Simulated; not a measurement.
The system is ScAs.

```
As Sc
1.0
     0.00000    2.73200    2.73200
     2.73200    0.00000    2.73200
     2.73200    2.73200    0.00000
As Sc
1 1
Direct
  0.50000 0.50000 0.50000
  0.00000 0.00000 0.00000
```

Base run:

```yaml
Program: an electronic-structure code
Functional: RPBE
Potentials_or_basis: all-electron LAPW, scalar-relativistic
Cutoff: 235 eV (chosen from the basis error)
Basis_error_allowed: 0.001 eV/atom
k_mesh: 8 × 8 × 8
Occupations: fermi-dirac, width 0.05 eV
Spin: no spin polarisation
```

Its results: pressure 3.4 GPa.

Problem. The run is repeated on the same cell with these changes: functional from RPBE to revPBE. What comes out?

Solution. Pressure 2.8 GPa.

Timing: of two timed runs behind this (inputs of 2 atoms), the shorter took 8.9 s of wall time and the longer 10 s, on one thread of Arm Neoverse V1. The hosts were shared with other jobs. The program was a development build.
